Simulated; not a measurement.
Crystal: MnNi3.

```xyz
4
Lattice="3.5930 0.0000 0.0000 0.0000 3.5930 0.0000 0.0000 0.0000 3.5930" Properties=species:S:1:pos:R:3 pbc="T T T"
Ni    1.7965    1.7965    0.0000
Ni    1.7965    0.0000    1.7965
Ni    0.0000    1.7965    1.7965
Mn    0.0000    0.0000    0.0000
```

Base run:

```yaml
Program: an electronic-structure code
Functional: PBE
Potentials_or_basis: built-in PAW
Cutoff: "420 eV (not typed: the program's choice for these potentials)"
k_mesh: 7 × 7 × 7
Occupations: fermi-dirac, width 0.05 eV
Spin: no spin polarisation
```

Its results: band gap on the k mesh none (metal or under the smearing width); pressure -13.3 GPa.

Q: The run is repeated on the same cell with these changes: spin from no spin polarisation to collinear spin, ferromagnetic start. What comes out?

A: Band gap on the k mesh none (metal or under the smearing width); pressure -4.0 GPa; net moment 4.88 μB per cell; site moments Ni +0.57; Mn +3.22 μB.

Run times: of two timed runs behind this (PBE single point; inputs of 4 atoms), the shorter took 1.6 s of wall time and the longer 7.7 s, on 2 threads of Arm Neoverse V1. The hosts were shared with other jobs. The program was a development build.
